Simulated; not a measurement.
BaCu2Se2 (started from an entry of an open crystallographic database) was relaxed with 3 functionals in a plane-wave code, cell and atoms free, the symmetry of the start kept (meshes: PBE 8×8×8, r2SCAN 8×8×8, PBEsol 8×8×8). No spin polarisation and no zero-point or thermal motion.

The r2SCAN result:
```
Ba Cu Se
1.0
    -2.01868    2.01868    6.59568
     2.01868   -2.01868    6.59568
     2.01868    2.01868   -6.59568
Ba Cu Se
1 2 2
Direct
  0.00000 0.00000 0.00000
  0.75000 0.25000 0.50000
  0.25000 0.75000 0.50000
  0.36206 0.36206 0.00000
  0.63794 0.63794 0.00000
```

The symmetry is I4/mmm (No. 139, tetragonal); conventional cell a = 4.037 Å, c = 13.191 Å, 21.50 Å³ an atom. Around Ba lie 8 Se at 3.39 Å; around Cu lie 4 Se at 2.50 Å; around Se lie 4 Cu at 2.50 Å and 4 Ba at 3.39 Å.

(1) Order the functionals by the relaxed volume, smallest first.
A. PBE
B. PBEsol
C. r2SCAN

(2) How does the cell change with PBEsol?

(3) What lattice does PBE give?

(4) Held at the r2SCAN cell, what mean stress does PBE find, and does its sign point to its own minimum?

Answers

(1) B (20.54 Å³/atom), C (21.50 Å³/atom), A (21.84 Å³/atom).

(2) a = 3.986 Å, c = 12.932 Å; the volume differs by -4.5 % from r2SCAN's. Ba is surrounded by 8 Se at 3.32 Å; Cu is surrounded by 4 Se at 2.48 Å; Se is surrounded by 4 Cu at 2.48 Å and 4 Ba at 3.32 Å.

(3) a = 4.069 Å, c = 13.188 Å; the volume differs by +1.6 % from r2SCAN's. Ba is surrounded by 8 Se at 3.40 Å; Cu is surrounded by 4 Se at 2.52 Å; Se is surrounded by 4 Cu at 2.52 Å and 4 Ba at 3.40 Å.

(4) Yes. PBE +1.17 GPa, and its relaxed volume is +1.6 % from r2SCAN's. Compression counts positive, so a positive stress asks for a larger cell.

Wall times with 5 atoms in the input: PBE band structure, 22 s; PBE relaxation, 38 s; PBEsol relaxation, 43 s; r2SCAN relaxation, 72 s. They ran on 2 threads of AMD EPYC 7R13 (Zen 3). Launch command: `dft run input.yaml --threads 2 --pin off --max-ram 29491MiB --backend cpu --events-out ev --progress --plain --runs-dir out`. The times give a sense of scale, and aren't a controlled comparison. The hosts were shared, so the times are rough. The program was a development build.
